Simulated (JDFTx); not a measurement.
The system is ThSb.

```
Th Sb
1.0
     0.00000    3.15900    3.15900
     3.15900    0.00000    3.15900
     3.15900    3.15900    0.00000
Th Sb
1 1
Direct
  0.00000 0.00000 0.00000
  0.50000 0.50000 0.50000
```

- Program: JDFTx 1.7.0 (patched build)
- Task: single point
- Functional: PBE
- Potentials or basis: unnamed-code-NC-SR-PBE (Th) + PseudoDojo-SR-PBE-0.5-standard (Sb) with smoothed tails
- Cutoff: 1088 eV
- Density cutoff: 8708 eV
- k mesh: 7 × 7 × 7
- Occupations: fermi-dirac, width 0.05 eV
- Spin: no spin polarisation

On this cell: pressure 2.1 GPa; largest force zero by symmetry; band gap on the k mesh none (metal or under the smearing width).

The same run follows on a disturbed copy (atoms moved at random, drawn with an rms of 0.05 Å):

```xyz
2
Lattice="0.0000 3.1590 3.1590 3.1590 0.0000 3.1590 3.1590 3.1590 0.0000" Properties=species:S:1:pos:R:3 pbc="T T T"
Th    0.0324   -0.0634   -0.0375
Sb    3.1801    3.2013    3.1577
```

Question: What does the disturbed cell give?

Answer: The energy (extrapolated to zero smearing) moves by +24.5 meV/atom; pressure 2.5 GPa; largest force 0.872 eV/Å; band gap on the k mesh none (metal or under the smearing width).

Forces on the atoms (eV/Å):
```
Th  -0.085  0.824  0.272
Sb   0.084 -0.824 -0.272
```

Stress tensor (GPa, compression positive):
```
 2.07  0.04  0.01
 0.04  3.18 -0.13
 0.01 -0.13  2.18
```

Caveats: spin-orbit coupling is left out, which moves the levels of the heavy elements; the empty levels aren't tightly converged (some runs).

Of two timed runs behind this (PBE single point; inputs of 2 atoms), the shorter took 4.9 min of wall time and the longer 41 min, on one thread of Arm Neoverse V2. Launch command: `jdftx -c 1 -i ThSb.in -o ThSb.out`. The hosts were shared with other jobs, which can slow a run.
